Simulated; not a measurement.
# SrAs2Pd2 (I4/mmm): notebook

One crystal, SrAs2Pd2, is run at these levels: PBE; tasks: single point.

Program: an electronic-structure code. These are calculated values, not measurements. Logs are shortened: lines on timing, memory, paths and dates and some standing lists are left out, and cuts for length are marked.

## (1) The structure

Symmetry: I4/mmm, No. 139, tetragonal system. Conventional cell: a = 4.398 Å, b = 4.398 Å, c = 10.309 Å, α = 90.00°, β = 90.00°, γ = 90.00°. Pd (site symmetry -4m2) has 4 As at 2.56 Å as nearest neighbours. Around Sr (site symmetry 4/mmm) lie 8 As at 3.36 Å and 8 Pd at 3.39 Å. As (site symmetry 4mm) is surrounded by 1 As at 2.55 Å and 4 Pd at 2.56 Å.

The cell is a database's computed one.

## (2) Single point, PBE

File input.yaml:

```yaml
crystal:
  lattice:
    - [-2.1990276831, 2.1990276831, 5.1545536851]
    - [2.1990276831, -2.1990276831, 5.1545536851]
    - [2.1990276831, 2.1990276831, -5.1545536851]
  atoms:
    - { symbol: Pd, position: [0.25, 0.75, 0.5] }
    - { symbol: Pd, position: [0.75, 0.25, 0.5] }
    - { symbol: Sr, position: [0.0, 0.0, 0.0] }
    - { symbol: As, position: [0.37620722, 0.37620722, 0.0] }
    - { symbol: As, position: [0.62379278, 0.62379278, 0.0] }
hamiltonian:
  xc: pbe
  pseudopotentials: { kind: paw }
kpoints:
  mp_grid: { grid: [9, 9, 9] }
scf:
  occupations: { method: gaussian, width: 0.012 }
output:
  forces: true
  stress: true
  eigenvalues: true
```

Potentials or basis: built-in PAW.

On the command line:

```
$ dft run input.yaml --threads 2 --pin off --max-ram 5632MiB --backend cpu --events-out ev --progress --plain --runs-dir out
```

Output:

```text
Warning: RAYON_NUM_THREADS=2 ignored (pool sized by the plan → 2); use --threads N
Engine: dft, x86_64-unknown-linux-gnu
Pseudopotentials: kind: paw
Pseudopotential: Pd, paw, valence charge 18, recommended cutoff 420 eV (normal), Pd.paw
Pseudopotential: Sr, paw, valence charge 10, recommended cutoff 420 eV (normal), Sr.paw
Pseudopotential: As, paw, valence charge 15, recommended cutoff 420 eV (normal), As.paw
Functional definition: PBE
  parameter kappa = 0.804
  parameter beta = 0.06672455060314922
  exchange = pbe_x(kappa = kappa, mu = beta*pi^2/3)
  correlation = pbe_c(beta = beta)
Crystal: 5 atoms, lattice volume = 99.704 Å³
Basis set: ecut = 420 eV, 1977 PW (Γ), exchange–correlation on 90×90×90 points (8 copies of the dense FFT grid, shifted against one another)
Bands: 46, of which v1, the nominal top of the filled ones, is band 38 counted from 1 (37 counted from 0)
Symmetry: 16 space group operations
Space group: I4/mmm (ITA 139), of the structure as read, at distance tolerance 4.6e-5 Å
k-points: 75 of 729
Non-local potential: Pd, projectors of the file, l = 0: 2, l = 1: 2, l = 2: 2, l = 3: 1
Non-local potential: Sr, projectors of the file, l = 0: 3, l = 1: 2, l = 2: 2
Non-local potential: As, projectors of the file, l = 0: 2, l = 1: 2, l = 2: 3, l = 3: 1
PAW form: soft (Blöchl's): semilocal exchange-correlation on the pseudo side does not see the compensation charge
PAW one-centre angular grid: Pd, 590 points (default); XC on 64 Gauss nodes
PAW one-centre angular grid: Sr, 110 points (default); XC on 64 Gauss nodes
PAW one-centre angular grid: As, 590 points (default); XC on 64 Gauss nodes
Initial density: superposition of atomic densities (neutral atoms: chi_scale 0, normalization atom), corrected by the library's trained network
Initial wavefunctions: pseudopotential atomic-orbital guess
Functional: x = pbe(κ = 0.804, μ = 0.2195149727645171), c = pbe(β = 0.06672455060314922)
SCF iter   1: F=—  HF=-27206.016240 eV  |F-HF|=—  |Δ(HF+E_count)|=         —  Δρ=3.37e-3  dr2=2.18e-2  ethr=1.77e-3  ⟨swp⟩=7.3  Hψ=14483  notcnv=0
preconditioner: auto → Resta (q_TF=auto, 2.608 Å⁻¹)  ε∞=6.4  [insulator: Δε(μ)=0.020 eV  Ē_g=9.852 eV  σ=0.012 eV  W_gap=0.65  n_scr=32 (ndim 8)  ℏωp=22.9 eV  f_vac=0.001  D(μ)=2.15/eV (n_scr^D=10)  ε∞_Penn≈6.4]
SCF iter   2: F=—  HF=-27206.018993 eV  |F-HF|=—  |Δ(HF+E_count)|=   2.75e-3  Δρ=1.25e-3  dr2=1.95e-3  ethr=2.87e-5  ⟨swp⟩=2.5  Hψ=5591  notcnv=0  defer=233
SCF iter   3: F=—  HF=-27206.018904 eV  |F-HF|=—  |Δ(HF+E_count)|=   8.96e-5  Δρ=5.04e-4  dr2=3.97e-4  ethr=2.56e-6  ⟨swp⟩=2.0  Hψ=4622  notcnv=0  defer=159
automatic band count: iteration 3 solves 45 bands in place of 46: the levels show a gap, and the empty bands left out lie too high to hold charge; the band table lists the bands solved (type scf.n_extra_bands for more)
SCF iter   4: F=—  HF=-27206.018892 eV  |F-HF|=—  |Δ(HF+E_count)|=   1.18e-5  Δρ=9.94e-5  dr2=8.29e-6  ethr=5.23e-7  ⟨swp⟩=5.9  Hψ=7510  notcnv=0  defer=233
automatic band count: iteration 4 solves 46 bands in place of 45: the levels no longer show a gap clear of their residuals, so the SCF keeps every band
SCF iter   5: F=—  HF=-27206.018975 eV  |F-HF|=—  |Δ(HF+E_count)|=   8.35e-5  Δρ=3.11e-5  dr2=9.71e-7  ethr=1.09e-8  ⟨swp⟩=2.1  Hψ=6259  notcnv=0  defer=233
SCF iter   6: F=—  HF=-27206.018976 eV  |F-HF|=—  |Δ(HF+E_count)|=   2.22e-7  Δρ=1.13e-5  dr2=1.45e-7  ethr=1.28e-9  ⟨swp⟩=2.0  Hψ=5456  notcnv=0  defer=233
SCF iter   7: F=-27206.018976 eV  HF=-27206.018976 eV  |F-HF|=7.53e-10  |Δ(HF+E_count)|=   5.50e-8  Δρ=4.30e-6  dr2=2.54e-8  ethr=1.32e-10  ⟨swp⟩=9.4  Hψ=14268  notcnv=0
SCF 1 converged in 7 iterations: F = -27206.018976 eV  dr2 = 2.54e-8
SCF converged after 7 iterations
Free energy (F): -27206.018976 eV
Harris-Foulkes:  -27206.018976 eV  (|F-HF|=7.53e-10)
Internal energy: -27206.018725 eV  (E = F + TS)
E sigma→0 (E₀):  -27206.018850 eV
Entropy (-TS):   -0.000251 eV (-0.050 meV/atom)
Fermi energy:    13.661313 eV
--- Per-component energies (eV) ---
  E_band       = -925.508241
  E_kinetic    = 1483.957584
  E_local      = -9153.982415  (includes V_loc(G=0)·N_el)
  E_nonlocal   = -702.443471
  E_hartree    = 4217.465593
  E_xc         = -671.175159
  E_vxc        = -746.806804  (∫ρ·V_xc dr)
  E_paw        = -13869.071084  (= ΣΔE_a)
  E_vpaw       = -241.169363  (= ΣTr[D̂ρ^β])
  E_aug_tail   = 0.000432  (compensation charges beyond the density's cutoff)
  E_ewald      = -8510.770204
  E_smearing   = -0.000251  (= −TS)
  E_closure    = -0.000000  (closes the sum)
  Σ components = -27206.018976   (vs F -27206.018976, Δ=0.00e0)
--- Forces (eV/Å), atoms counted from 1 ---
  atom   1  Pd     0.00000000    -0.00000000     0.00000000
  atom   2  Pd     0.00000000     0.00000000     0.00000000
  atom   3  Sr    -0.00000000     0.00000000     0.00000000
  atom   4  As     0.00000000     0.00000000    -0.04500110
  atom   5  As     0.00000000     0.00000000     0.04500110
  max |Σ_I F_I| component: 2.08e-17 eV/Å
--- Stress (GPa, compression-positive) ---
        1.957283       0.000000       0.000000
        0.000000       1.957283       0.000000
        0.000000       0.000000       1.758810
  P = ⅓ Tr σ = 1.8911 GPa (18.911 kbar)
--- Band table (eV; the first three rows and the last of 75) ---
  k-point 0: bands = ["-70.8042", "-70.7975", "-36.5812", "-36.5796", "-36.5796", "-36.5706", "-36.5269", "-36.5269", "-22.3348", "-22.2873", "-22.2873", "-22.2605", "-22.2605", "-22.2529", "-22.2131", "-22.2115", "-22.2093", "-22.2057", "-21.4314", "-3.5009", "-3.4882", "-3.4882", "0.8901", "3.3619", "7.4617", "8.9236", "8.9236", "9.5990", "10.1255", "10.3683", "10.3683", "11.1941", "11.3003", "11.5399", "12.2959", "12.2959", "12.3858", "14.2271", "14.2271", "14.5137", "15.6206", "17.6116", "17.7457", "17.9133", "18.3803", "19.7370"]
  k-point 1: bands = ["-70.8038", "-70.7979", "-36.5807", "-36.5802", "-36.5729", "-36.5712", "-36.5338", "-36.5263", "-22.3347", "-22.2876", "-22.2874", "-22.2607", "-22.2606", "-22.2529", "-22.2131", "-22.2114", "-22.2092", "-22.2058", "-21.4303", "-3.5123", "-3.4987", "-3.4977", "1.0087", "3.3619", "7.6017", "8.7067", "9.0067", "9.7302", "9.9009", "10.1943", "10.7405", "11.1329", "11.2437", "11.4005", "11.5961", "12.2050", "12.8068", "13.4976", "13.7795", "15.5964", "16.1270", "17.4906", "18.2786", "18.2871", "18.6667", "18.8517"]
  k-point 2: bands = ["-70.8028", "-70.7989", "-36.5822", "-36.5788", "-36.5726", "-36.5559", "-36.5513", "-36.5249", "-22.3347", "-22.2881", "-22.2876", "-22.2611", "-22.2607", "-22.2529", "-22.2131", "-22.2110", "-22.2093", "-22.2059", "-21.4277", "-3.5575", "-3.5251", "-3.4903", "1.2671", "3.3691", "7.8109", "8.5526", "9.2218", "9.5526", "9.7794", "10.0037", "10.9781", "11.0338", "11.1221", "11.1935", "11.2100", "11.9425", "12.8950", "12.9312", "13.3369", "16.6616", "17.1119", "17.3040", "17.4463", "18.3918", "18.8564", "19.8352"]
  k-point 74: bands = ["-70.8039", "-70.7977", "-36.5809", "-36.5781", "-36.5780", "-36.5709", "-36.5286", "-36.5285", "-22.3348", "-22.2875", "-22.2873", "-22.2606", "-22.2605", "-22.2529", "-22.2143", "-22.2103", "-22.2086", "-22.2064", "-21.4302", "-3.5364", "-3.5058", "-3.4846", "1.4544", "2.5693", "7.9614", "9.0846", "9.1068", "9.6780", "9.7576", "9.8286", "9.8939", "10.8227", "11.4651", "11.8419", "11.9292", "12.6396", "13.6635", "14.1576", "15.2860", "15.9147", "16.0190", "16.1263", "17.3259", "17.5231", "18.0021", "18.4766"]
```

It took 2.7 s on 2 threads of AMD EPYC 9R45 (Zen 5), shared host; peak memory 0.65 GiB.

What came out:

```
Free energy            : -27206.0190 eV
Pressure               : 1.9 GPa
Largest force          : 0.045 eV/Å
Band gap on the k mesh : none (metal or under the smearing width)
```

Forces on the atoms (eV/Å):
```
Pd   0.000  0.000  0.000
Pd   0.000  0.000  0.000
Sr   0.000  0.000  0.000
As   0.000  0.000 -0.045
As   0.000  0.000  0.045
```

## (3) Single point, PBE

Edit input.yaml of step 2 so:

```diff
@@ -17,3 +17,3 @@
 scf:
-  occupations: { method: gaussian, width: 0.012 }
+  occupations: { method: gaussian, width: 0.013 }
 output:
```

Potentials or basis: built-in PAW.

On the command line:

```
$ dft run input.yaml --threads 2 --pin off --max-ram 5632MiB --backend cpu --events-out ev --progress --plain --runs-dir out
```

Output:

```text
Warning: RAYON_NUM_THREADS=2 ignored (pool sized by the plan → 2); use --threads N
Engine: dft, x86_64-unknown-linux-gnu
[... 73 lines left out ...]
  k-point 1: bands = ["-70.8038", "-70.7980", "-36.5807", "-36.5802", "-36.5730", "-36.5712", "-36.5339", "-36.5264", "-22.3347", "-22.2875", "-22.2874", "-22.2606", "-22.2605", "-22.2528", "-22.2131", "-22.2113", "-22.2092", "-22.2057", "-21.4303", "-3.5123", "-3.4986", "-3.4978", "1.0087", "3.3619", "7.6018", "8.7067", "9.0067", "9.7301", "9.9008", "10.1943", "10.7405", "11.1328", "11.2437", "11.4004", "11.5960", "12.2050", "12.8068", "13.4976", "13.7795", "15.5964", "16.1270", "17.4905", "18.2786", "18.2871", "18.6667", "18.8517"]
  k-point 2: bands = ["-70.8028", "-70.7989", "-36.5823", "-36.5788", "-36.5727", "-36.5560", "-36.5514", "-36.5250", "-22.3347", "-22.2881", "-22.2875", "-22.2611", "-22.2607", "-22.2528", "-22.2131", "-22.2110", "-22.2093", "-22.2058", "-21.4277", "-3.5575", "-3.5251", "-3.4903", "1.2672", "3.3691", "7.8109", "8.5526", "9.2218", "9.5526", "9.7794", "10.0036", "10.9781", "11.0338", "11.1220", "11.1934", "11.2100", "11.9425", "12.8950", "12.9311", "13.3369", "16.6616", "17.1119", "17.3040", "17.4463", "18.3918", "18.8564", "19.8352"]
  k-point 74: bands = ["-70.8040", "-70.7978", "-36.5809", "-36.5782", "-36.5781", "-36.5709", "-36.5287", "-36.5286", "-22.3348", "-22.2875", "-22.2873", "-22.2605", "-22.2604", "-22.2529", "-22.2143", "-22.2103", "-22.2086", "-22.2064", "-21.4302", "-3.5364", "-3.5057", "-3.4846", "1.4544", "2.5693", "7.9614", "9.0845", "9.1068", "9.6779", "9.7576", "9.8286", "9.8939", "10.8226", "11.4650", "11.8419", "11.9292", "12.6395", "13.6635", "14.1576", "15.2860", "15.9147", "16.0190", "16.1263", "17.3259", "17.5231", "18.0021", "18.4766"]
```

It took 2.5 s on 2 threads of AMD EPYC 9R45 (Zen 5), shared host; peak memory 0.65 GiB.

Results:

```yaml
Free_energy: -27206.0190 eV
Pressure: 1.9 GPa
Largest_force: 0.044 eV/Å
Band_gap_on_the_k_mesh: none (metal or under the smearing width)
```

Forces in eV/Å, atoms in the order of the input:
```
Pd   0.000  0.000  0.000
Pd   0.000  0.000  0.000
Sr   0.000  0.000  0.000
As   0.000  0.000 -0.044
As   0.000  0.000  0.044
```

Stress tensor (GPa, compression positive):
```
1.96 0.00 0.00
0.00 1.96 0.00
0.00 0.00 1.76
```

Levels at points of the mesh, in eV from the Fermi level:
```csv
k point,band 34,band 35,band 36,band 37,band 38,band 39,band 40,band 41,band 42,band 43
"(0.00, 0.00, 0.00)",-2.12,-1.37,-1.37,-1.28,0.57,0.57,0.85,1.96,3.95,4.08
```

## (4) Single point, PBE

Edit input.yaml of step 3 so:

```diff
@@ -17,3 +17,3 @@
 scf:
-  occupations: { method: gaussian, width: 0.013 }
+  occupations: { method: gaussian, width: 0.014 }
 output:
@@ -22 +22,5 @@
   eigenvalues: true
+  write_density: true
+  write_potential: true
+  elf: true
+  volumetric_format: npy
```

Potentials or basis: built-in PAW.

On the command line:

```
$ dft run input.yaml --threads 2 --pin off --max-ram 5632MiB --backend cpu --events-out ev --progress --plain --runs-dir out
```

Output:

```text
Warning: RAYON_NUM_THREADS=2 ignored (pool sized by the plan → 2); use --threads N
Engine: dft, x86_64-unknown-linux-gnu
[... 71 lines left out ...]
  k-point 1: bands = ["-70.8039", "-70.7980", "-36.5808", "-36.5803", "-36.5731", "-36.5712", "-36.5340", "-36.5265", "-22.3347", "-22.2875", "-22.2873", "-22.2606", "-22.2605", "-22.2528", "-22.2131", "-22.2113", "-22.2092", "-22.2057", "-21.4303", "-3.5123", "-3.4986", "-3.4978", "1.0087", "3.3619", "7.6018", "8.7067", "9.0067", "9.7300", "9.9008", "10.1942", "10.7405", "11.1328", "11.2437", "11.4003", "11.5960", "12.2050", "12.8067", "13.4976", "13.7795", "15.5964", "16.1270", "17.4905", "18.2786", "18.2871", "18.6668", "18.8517"]
  k-point 2: bands = ["-70.8029", "-70.7990", "-36.5824", "-36.5788", "-36.5727", "-36.5560", "-36.5515", "-36.5251", "-22.3346", "-22.2880", "-22.2875", "-22.2610", "-22.2606", "-22.2528", "-22.2130", "-22.2110", "-22.2093", "-22.2058", "-21.4276", "-3.5574", "-3.5251", "-3.4903", "1.2672", "3.3691", "7.8109", "8.5526", "9.2218", "9.5526", "9.7793", "10.0036", "10.9781", "11.0338", "11.1220", "11.1934", "11.2100", "11.9424", "12.8950", "12.9310", "13.3369", "16.6616", "17.1119", "17.3040", "17.4463", "18.3918", "18.8564", "19.8351"]
  k-point 74: bands = ["-70.8041", "-70.7978", "-36.5809", "-36.5783", "-36.5782", "-36.5709", "-36.5287", "-36.5286", "-22.3347", "-22.2874", "-22.2873", "-22.2605", "-22.2604", "-22.2528", "-22.2142", "-22.2103", "-22.2086", "-22.2064", "-21.4302", "-3.5364", "-3.5057", "-3.4846", "1.4545", "2.5693", "7.9614", "9.0845", "9.1068", "9.6778", "9.7576", "9.8286", "9.8939", "10.8226", "11.4650", "11.8418", "11.9291", "12.6394", "13.6635", "14.1576", "15.2860", "15.9147", "16.0190", "16.1263", "17.3259", "17.5232", "18.0021", "18.4766"]
```

Wall time 3.2 s (2 threads of AMD EPYC 9R45 (Zen 5), shared host); peak memory 0.63 GiB.

What came out:

| Property | Result |
| --- | --- |
| Free energy | -27206.0190 eV |
| Pressure | 1.9 GPa |
| Largest force | 0.043 eV/Å |
| Band gap on the k mesh | none (metal or under the smearing width) |

Forces on the atoms (eV/Å):
```
Pd   0.000  0.000  0.000
Pd   0.000  0.000  0.000
Sr   0.000  0.000  0.000
As   0.000  0.000 -0.043
As   0.000  0.000  0.043
```

Stress tensor (GPa, compression positive):
```
1.96 0.00 0.00
0.00 1.96 0.00
0.00 0.00 1.76
```

Levels at points of the mesh, in eV from the Fermi level:
```csv
k point,band 36,band 37,band 38,band 39,band 40,band 41
"(0.00, 0.00, 0.00)",-1.37,-1.28,0.57,0.57,0.85,1.96
```

## (5) The runs side by side

```tsv
smearing	gap on the mesh (eV)	pressure (GPa)	largest force (eV/Å)
gaussian 0.012 eV	none	1.9	0.05
gaussian 0.013 eV	none	1.9	0.04
gaussian 0.014 eV	none	1.9	0.04
```

Alike in all rows: task single point; level PBE; potentials or basis built-in PAW; no spin polarisation; cell as given; k mesh 9 × 9 × 9; cutoff (eV) 420.

Every run on the cell as given and a fine mesh finds a metal.

Total energies depend on the potentials used, so only differences within one code and one set of settings carry meaning.
